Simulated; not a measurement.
# Strain response of SrCd

Theory: DFT PBE, scalar-relativistic, plane waves, PAW. Run with 420 eV cutoff, 10×10×10 k-mesh, Gaussian smearing of 0.10 eV, no spin polarisation.

The relaxed crystal:

```
Sr Cd
1.0
     4.07215    0.00000    0.00000
     0.00000    4.07215    0.00000
     0.00000    0.00000    4.07215
Sr Cd
1 1
Cartesian
  2.0361 2.0361 2.0361
  0.0000 0.0000 0.0000
```

Deformation: biaxial strain in the a-b plane, with the length and tilt of c and the atoms relaxed, all within the symmetry that the strain leaves. Energies are extrapolated to zero smearing. Stress is positive in compression, on the Cartesian axes of the cell above.

| strain (%) | ΔE (meV/atom) | a (Å) | b (Å) | c (Å) | σxx (GPa) | σyy (GPa) | σzz (GPa) |
| --- | --- | --- | --- | --- | --- | --- | --- |
| -6.0 | 34.9 | 3.828 | 3.828 | 4.340 | 2.38 | 2.38 | 0.03 |
| -4.0 | ? | 3.909 | 3.909 | ? | ? | ? | ? |
| -2.0 | 4.4 | 3.991 | 3.991 | 4.135 | 0.99 | 0.99 | 0.00 |
| +0.0 | 0.0 | 4.072 | 4.072 | 4.072 | 0.03 | 0.03 | 0.03 |
| +2.0 | ? | 4.154 | 4.154 | ? | ? | ? | ? |
| +4.0 | 14.8 | 4.235 | 4.235 | 3.974 | -1.72 | -1.72 | -0.03 |
| +6.0 | 32.9 | 4.316 | 4.316 | 3.926 | -2.43 | -2.43 | -0.05 |

Question: Fill in the row at -4.0 %.

Answer: ΔE 16.7 meV/atom; c 4.213 Å; σxx 1.89 GPa; σyy 1.89 GPa; σzz 0.01 GPa.

Question: Fill in the row at +2.0 %.

Answer: ΔE 3.7 meV/atom; c 4.023 Å; σxx -0.89 GPa; σyy -0.89 GPa; σzz -0.04 GPa.

Wall time of the runs with 2 atoms in the input, where recorded: PBE single point, 2.7 s; PBE cell relaxation (6 runs), 15 to 30 s each. They ran on one thread (processor not recorded). This isn't a like-for-like benchmark. The program was a development build.
